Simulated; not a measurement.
Input of a run:

File input.yaml:

```yaml
crystal:
  lattice:
    - [4.9165578074, 0.0, 0.0]
    - [-2.4582789037, 4.2578639604, 0.0]
    - [0.0, 0.0, 5.4316252501]
  atoms:
    - { symbol: Si, position: [0.46879823, 0.0, 0.6666666667] }
    - { symbol: Si, position: [0.53120177, 0.53120177, 0.0] }
    - { symbol: Si, position: [0.0, 0.46879823, 0.3333333333] }
    - { symbol: O, position: [0.73143979, 0.14453836, 0.4521804] }
    - { symbol: O, position: [0.85546164, 0.58690143, 0.1188470667] }
    - { symbol: O, position: [0.41309857, 0.26856021, 0.7855137333] }
    - { symbol: O, position: [0.26856021, 0.41309857, 0.2144862667] }
    - { symbol: O, position: [0.58690143, 0.85546164, 0.8811529333] }
    - { symbol: O, position: [0.14453836, 0.73143979, 0.5478196] }
hamiltonian:
  xc: rpbe
  pseudopotentials: { kind: paw }
kpoints:
  mp_grid: { grid: [6, 6, 5] }
  band_path:
    path:
      - [[0.0, 0.0, 0.0], [0.5, 0.0, 0.0], [0.3333333333, 0.3333333333, 0.0], [0.0, 0.0, 0.0], [0.0, 0.0, 0.5], [0.5, 0.0, 0.5], [0.3333333333, 0.3333333333, 0.5], [0.0, 0.0, 0.5]]
      - [[0.5, 0.0, 0.5], [0.5, 0.0, 0.0]]
      - [[0.3333333333, 0.3333333333, 0.0], [0.3333333333, 0.3333333333, 0.5]]
    npoints: 10
scf:
  occupations: { method: fermi_dirac, width: 0.05 }
  n_extra_bands: 22
output:
  forces: true
  stress: true
  eigenvalues: true
  fatbands: false
  write_density: true
  write_potential: true
  elf: true
  volumetric_format: npy
```

Potentials or basis: built-in PAW.

The run is started by

```bash
$ dft run input.yaml --threads 4 --pin off --max-ram 11264MiB --backend cpu --events-out ev --progress --plain --runs-dir out
```

Problem. Predict the band gap along the path.

Solution. 6.18 eV, indirect (least direct gap 6.45 eV).

Problem. Predict the band gap on the k mesh.

Solution. 6.18 eV, indirect (least direct gap 6.47 eV).

Levels at the corners of the path, in eV from the valence-band top:
| point | band 21 | band 22 | band 23 | band 24 | band 25 | band 26 | band 27 | band 28 |
| --- | --- | --- | --- | --- | --- | --- | --- | --- |
| Γ | -0.99 | -0.67 | -0.30 | -0.30 | 6.18 | 9.48 | 9.48 | 9.92 |
| M | -1.00 | -0.76 | -0.27 | -0.04 | 8.40 | 9.17 | 9.82 | 9.92 |
| K | -1.20 | -0.43 | -0.43 | 0.00 | 9.07 | 9.07 | 9.57 | 10.54 |
| Γ | -0.99 | -0.67 | -0.30 | -0.30 | 6.18 | 9.48 | 9.48 | 9.92 |
| A | -1.17 | -0.21 | -0.21 | -0.09 | 8.11 | 8.11 | 9.29 | 9.85 |
| L | -0.86 | -0.83 | -0.59 | -0.18 | 8.95 | 9.46 | 9.91 | 10.09 |
| H | -0.92 | -0.75 | -0.56 | -0.56 | 9.01 | 9.96 | 9.96 | 10.27 |
| A | -1.17 | -0.21 | -0.21 | -0.09 | 8.11 | 8.11 | 9.29 | 9.85 |
| L | -0.86 | -0.83 | -0.59 | -0.18 | 8.95 | 9.46 | 9.91 | 10.09 |
| M | -1.00 | -0.76 | -0.27 | -0.04 | 8.40 | 9.17 | 9.82 | 9.92 |
| K | -1.20 | -0.43 | -0.43 | 0.00 | 9.07 | 9.07 | 9.57 | 10.54 |
| H | -0.92 | -0.75 | -0.56 | -0.56 | 9.01 | 9.96 | 9.96 | 10.27 |

Run time: the RPBE band structure behind this (9 atoms in its input) needed 12 s on 4 threads of Arm Neoverse V2, with a peak memory of 0.57 GiB. The host was shared, and the program was a development build.
